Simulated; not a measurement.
## Response of CaF2 to small distortions

```
Ca F
1.0
     0.00000    2.73125    2.73125
     2.73125    0.00000    2.73125
     2.73125    2.73125    0.00000
Ca F
1 2
Cartesian
  0.0000 0.0000 0.0000
  1.3656 1.3656 1.3656
  4.0969 4.0969 4.0969
```

Atoms are numbered in the order listed.

The cell comes from COD entry 5000222, which wasn't checked; take it as a given geometry.

The calculation used an electronic-structure code, DFT, LDA, all-electron LAPW, scalar-relativistic.

The runs use a Γ-centred 10×10×10 k mesh, Fermi–Dirac smearing of 0.03 eV, basis error target 0.5 meV/atom, no spin polarisation.

The unchanged cell is at -6.46 GPa.

Semilocal functionals give too small gaps.

x, y and z are the Cartesian axes of the cell as listed; fractional coordinates follow a strain, and an engineering shear is twice the off-diagonal strain component.

With this change (equal xy, yz and zx engineering shear strains of -2 %), what becomes of the energy and stress and forces and gap?

Energy change +2 meV/atom; stress change (xx, yy, zz, yz, xz, xy) 0.13, 0.13, 0.13, 0.75, 0.75, 0.75 GPa, compression positive; change of the force on F2 (0.041, 0.041, 0.041) eV/Å; gap on the k mesh 6.91 → 6.91 eV.

With this change (equal xy, yz and zx engineering shear strains of -1 %), what becomes of the energy and stress and forces and gap?

Energy change under 1 meV/atom; stress change (xx, yy, zz, yz, xz, xy) 0.03, 0.03, 0.03, 0.35, 0.35, 0.35 GPa, compression positive; change of the force on F3 (-0.018, -0.018, -0.018) eV/Å; gap on the k mesh 6.91 → 6.91 eV.

With this change (equal xy, yz and zx engineering shear strains of +1 %), what becomes of the energy and stress and forces and gap?

Energy change under 1 meV/atom; stress change (xx, yy, zz, yz, xz, xy) 0.03, 0.03, 0.03, -0.32, -0.32, -0.32 GPa, compression positive; change of the force on F2 (-0.014, -0.014, -0.014) eV/Å; gap on the k mesh 6.91 → 6.91 eV.

With this change (equal xy, yz and zx engineering shear strains of +2 %), what becomes of the energy and stress and forces and gap?

Energy change +1 meV/atom; stress change (xx, yy, zz, yz, xz, xy) 0.12, 0.12, 0.12, -0.61, -0.61, -0.61 GPa, compression positive; change of the force on F2 (-0.025, -0.025, -0.025) eV/Å; gap on the k mesh 6.91 → 6.91 eV.

Timing: 5 timed runs behind this (inputs of 3 atoms) needed 19 to 26 s of wall time each (median 25 s), on one thread of Arm Neoverse V2. Launch command: `dft run input.yaml --threads 1 --pin off --max-ram 4096MiB --backend cpu --events-out ev --progress --plain --runs-dir out`. The hosts were shared with other jobs. The program was a development build.
